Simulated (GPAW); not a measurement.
The system is BaTiO3.

```
Ba Ti O
1.0
     3.99980    0.00000    0.00000
     0.00000    3.99980    0.00000
     0.00000    0.00000    4.01800
Ba Ti O
1 1 3
Direct
  0.00000 0.00000 0.00000
  0.50000 0.50000 0.49000
  0.00000 0.50000 0.51700
  0.50000 0.00000 0.51700
  0.50000 0.50000 0.01900
```

```yaml
Program: GPAW 26.7.0
Task: relaxation of cell and atoms
Functional: r2SCAN
Dispersion: D3(BJ)
Potentials_or_basis: GPAW PAW data sets (gpaw-data 1.2.1)
Cutoff: 800 eV
Basis: pw
k_mesh: 4 × 4 × 4
Occupations: fermi-dirac, width 0.05 eV
Spin: no spin polarisation
```

At the start: pressure -0.9 GPa; volume 12.86 Å³/atom.

Task: How do energy, volume and symmetry change on relaxing?

Result: Over 11 steps the energy falls by 3.7 meV/atom and the volume is 12.94 Å³/atom (+0.7 %); space group P4mm (No. 99, to 0.05 Å).

Step by step:
| step | energy change (eV) | largest force (eV/Å) | pressure (GPa) | volume (Å³) |
| --- | --- | --- | --- | --- |
| 1 | 0.0000 | 0.3681 | -0.86 | 64.28 |
| 2 | -0.0029 | 0.3061 | -0.63 | 64.24 |
| 3 | -0.0087 | 0.0925 | 0.72 | 64.07 |
| 4 | -0.0094 | 0.0427 | 0.41 | 64.12 |
| 5 | -0.0102 | 0.0525 | 0.28 | 64.16 |
| 6 | -0.0140 | 0.1490 | -0.24 | 64.41 |
| 7 | -0.0166 | 0.1466 | -0.34 | 64.59 |
| 8 | -0.0178 | 0.0852 | -0.17 | 64.70 |
| 9 | -0.0181 | 0.0859 | -0.07 | 64.70 |
| 10 | -0.0185 | 0.0387 | 0.02 | 64.70 |
| 11 | -0.0185 | 0.0133 | -0.01 | 64.71 |

Final structure:
```cif
data_structure
_symmetry_space_group_name_H-M 'P 1'
_symmetry_Int_Tables_number 1
_cell_length_a 3.9750
_cell_length_b 3.9750
_cell_length_c 4.0953
_cell_angle_alpha 90.000
_cell_angle_beta 90.000
_cell_angle_gamma 90.000
_cell_volume 64.71
loop_
_atom_site_label
_atom_site_type_symbol
_atom_site_fract_x
_atom_site_fract_y
_atom_site_fract_z
_atom_site_occupancy
Ba1 Ba 0.00000 0.00000 0.99791 1
Ti1 Ti 0.50000 0.50000 0.47930 1
O1 O 0.00000 0.50000 0.51763 1
O2 O 0.50000 0.00000 0.51763 1
O3 O 0.50000 0.50000 0.03284 1
```

Caveat: the k mesh is coarse; the real-space grid changes only in steps as the cell moves; the PAW data sets were made with another functional, which shifts forces and pressure a little.

Run time: the r2SCAN+D3(BJ) cell relaxation behind this (5 atoms in its input) needed 31 min (wall time) on one thread of Arm Neoverse V1. The host was shared with other jobs.
